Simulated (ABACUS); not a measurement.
SiO2:

```
Si O
1.0
     3.97557    2.29530    2.61654
    -3.97557    2.29530    2.61654
     0.00000   -4.59060    2.61654
Si O
3 6
Cartesian
  -0.8574 -1.4851 3.9248
  -0.8574 1.4851 3.9248
  1.7148 0.0000 3.9248
  -1.3237 2.2953 2.6165
  2.6496 -0.0013 2.6165
  -1.3259 -2.2940 2.6165
  0.7574 1.3118 3.9248
  0.7574 -1.3118 3.9248
  -1.5148 0.0000 3.9248
```

The cell comes from a database or a generator and needn't be the stable form of this composition.

```yaml
Program: ABACUS 3.10.1
Task: relaxation of cell and atoms
Functional: PBEsol
Potentials_or_basis: SG15 ONCV 1.2 PBE
Cutoff: 1361 eV
Density_cutoff: 5442 eV
Basis: DZP LCAO (the cutoffs set its grid)
k_mesh: 4 × 4 × 4
Occupations: fermi-dirac, width 0.05 eV
Spin: no spin polarisation
```

At the start: pressure 9.7 GPa; volume 15.92 Å³/atom.

Problem. How do energy, volume and symmetry change on relaxing?

Solution. Over 28 steps the energy falls by 37.9 meV/atom and the volume is 16.45 Å³/atom (+3.3 %); space group R32 (No. 155, to 0.05 Å).

Step by step:
```csv
step,energy change (eV),largest force (eV/Å),pressure (GPa),volume (Å³)
1,0.0000,1.3329,9.75,143.26
2,0.3545,1.3803,-11.49,165.09
3,-0.3237,0.1042,-0.60,151.64
4,-0.3237,0.1042,-0.60,151.64
5,-0.3285,0.1371,-0.52,151.07
6,-0.3286,0.1719,-0.51,150.96
7,-0.3318,0.0997,-0.08,150.24
8,-0.3320,0.1176,0.06,150.01
9,-0.3335,0.1004,0.10,149.80
10,-0.3367,0.0552,0.22,149.16
11,-0.3374,0.0388,-0.01,149.35
12,-0.3377,0.0257,-0.29,149.57
13,-0.3383,0.0203,-0.23,149.44
14,-0.3389,0.0692,-0.07,149.11
15,-0.3395,0.0514,-0.04,148.89
16,-0.3402,0.1492,0.05,148.27
17,-0.3404,0.1384,0.05,148.21
18,-0.3409,0.1058,0.05,148.03
19,-0.3410,0.0827,0.04,148.05
20,-0.3411,0.0365,0.01,148.13
21,-0.3412,0.0349,0.00,148.13
22,-0.3412,0.0300,-0.02,148.13
23,-0.3413,0.0280,-0.02,148.12
24,-0.3413,0.0219,-0.02,148.09
25,-0.3413,0.0221,-0.02,148.09
26,-0.3413,0.0225,-0.02,148.08
27,-0.3413,0.0217,-0.02,148.07
28,-0.3414,0.0194,-0.02,148.05
```

Final structure:
```
Si O
1.0
     4.00942    2.31484    2.65860
    -4.00942    2.31484    2.65860
     0.00000   -4.62968    2.65860
Si O
3 6
Direct
  0.28372 0.50000 0.71628
  0.50000 0.71628 0.28372
  0.71628 0.28372 0.50000
  0.32472 0.67528 0.00000
  0.67528 0.00000 0.32472
  0.00000 0.32472 0.67528
  0.69694 0.50000 0.30306
  0.50000 0.30306 0.69694
  0.30306 0.69694 0.50000
```

Caveat: the atomic orbitals were generated for these runs and aren't a published set; the potentials were made for another functional, which shifts forces and pressure; the basis of atomic orbitals isn't converged, which shifts pressures, moduli and gaps.

Run time: the PBEsol cell relaxation behind this (9 atoms in its input) took 2 min (wall time) on 4 MPI ranks of Intel Xeon Platinum 8488C (Sapphire Rapids). The command was `OMP_NUM_THREADS=1 mpirun -np 4 abacus > log`. The host was shared with other jobs.
